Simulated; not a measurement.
## NbC (Niobocarbide): the effect of functional

The system is NbC (Niobocarbide).

```
Nb C
1.0
     0.00000    2.23455    2.23455
     2.23455    0.00000    2.23455
     2.23455    2.23455    0.00000
Nb C
1 1
Direct
  0.00000 0.00000 0.00000
  0.50000 0.50000 0.50000
```

Alike in all runs:

* Program: an electronic-structure code
* Task: band structure
* Potentials or basis: all-electron LAPW, scalar-relativistic
* Basis error allowed: 0.001 eV/atom
* k mesh: 10 × 10 × 10
* Occupations: fermi-dirac, width 0.05 eV
* Spin: no spin polarisation

```tsv
functional	cutoff	pressure (GPa)
LDA	288 eV (chosen from the basis error)	-9.0
PBEsol	288 eV (chosen from the basis error)	-4.2
RPBE	288 eV (chosen from the basis error)	6.9
revPBE	288 eV (chosen from the basis error)	?
BLYP	289 eV (chosen from the basis error)	13.9
```

Question: What does the run with functional revPBE give?

Answer: Pressure 5.9 GPa.

Runs at the PBE level aren't shown here.

Timing: 5 timed runs behind this (inputs of 2 atoms) took 12 to 14 s of wall time each (median 12 s), on one thread of Arm Neoverse V1. The hosts were shared with other jobs. The program was a development build.
